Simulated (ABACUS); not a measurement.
CeO:

```
CELL_PARAMETERS angstrom
0.00000 2.48314 2.48314
2.48314 0.00000 2.48314
2.48314 2.48314 0.00000
ATOMIC_POSITIONS crystal
Ce 0.00000 0.00000 0.00000
O 0.50000 0.50000 0.50000
```

The cell comes from a database or a generator and needn't be the stable form of this composition.

```yaml
Program: ABACUS 3.10.1
Task: single point
Functional: PBE
Potentials_or_basis: PseudoDojo NC SR 0.4.1 PBE standard, lanthanides 3+ (f in core)
Cutoff: 1143 eV
Density_cutoff: 4572 eV
Basis: plane waves
k_mesh: 9 × 9 × 9
Occupations: fermi-dirac, width 0.05 eV
Spin: collinear spin, ferromagnetic start
Starting_moments: "[1.0, 1.0] μB"
```

On this cell: largest force zero by symmetry; net moment 0.00 μB per cell; band gap on the k mesh none (metal or under the smearing width).

The same run follows on a disturbed copy (atoms moved at random, drawn with an rms of 0.05 Å):

```
Ce O
1.0
     0.00000    2.48314    2.48314
     2.48314    0.00000    2.48314
     2.48314    2.48314    0.00000
Ce O
1 1
Direct
  0.98483 0.97972 0.02213
  0.49583 0.50469 0.50630
```

What does the disturbed cell give?

The energy (extrapolated to zero smearing) moves by +20.9 meV/atom; largest force 0.904 eV/Å; net moment 0.00 μB per cell; band gap on the k mesh none (metal or under the smearing width).

Forces on the atoms (eV/Å):
```
Ce   0.217 -0.114  0.870
O   -0.217  0.114 -0.870
```

Caveats: the magnetic or orbital state may not be the lowest; all typed moments are zero, and the program then starts from 1 μB on every atom; spin-orbit coupling is left out, which moves the levels of the heavy elements; the 4f electrons are frozen in the core as for a trivalent ion, so they carry no moment and show no levels; there are fewer bands than atomic start orbitals, so a level may be missed at k points of high symmetry (some runs).

Time and hardware: of two timed runs behind this (PBE single point; inputs of 2 atoms), the shorter took 24 s of wall time and the longer 4.1 min, on 4 MPI ranks of Intel Xeon Platinum 8259CL (Skylake/Cascade Lake). Launch command: `OMP_NUM_THREADS=1 mpirun -np 4 abacus > log`. The hosts were shared, so the times are rough.
